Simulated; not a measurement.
ScCu: strain energy, fitted

ScCu, Pm-3m, a = 3.209 Å. The structure is a COD entry; whether it is the stable form wasn't checked. The program: PBEsol, PAW, 420 eV, Γ-centred 16×16×16 mesh on 2 atoms, Gaussian smearing 0.10 eV; no spin polarisation. Series: shear of c along a, cell held, atoms fixed by symmetry; x is the strain in per cent (engineering shear). y is the free energy over the unstrained cell, V0 = 16.529 Å³/atom. Symmetry makes y even in x.

| x (%) | y (meV/atom) |
| --- | --- |
| 0.0 | 0.00 |
| 1.0 | 0.28 |
| 2.0 | ? |
| 3.0 | 2.55 |
| 4.0 | 4.52 |
| 6.0 | 10.16 |

**Question.** Fit y = c2 x² + c4 x⁴ to the other rows, turn c2 into a modulus, and predict the missing energy.

**Answer.** Least squares on the rows shown. y = 0.2831 x² − 2.360×10⁻⁵ x⁴. In eV per unit strain² c2 is 2.831; this is the shear stiffness (E = ½ C V0 γ²): 2 × 2.831 × 160.2 / (16.529) = 55 GPa. At x = 2.0 the fit asked for gives 1.13 meV/atom. The run gave 1.13 meV/atom, the same to the digits shown.

Cost: 6 of the runs behind this (PBEsol single point; inputs of 2 atoms) needed 5.2 to 45 s of wall time each (median 38 s), on one thread of Arm Neoverse V1. The hosts were shared, so the times are rough. The program was a development build.
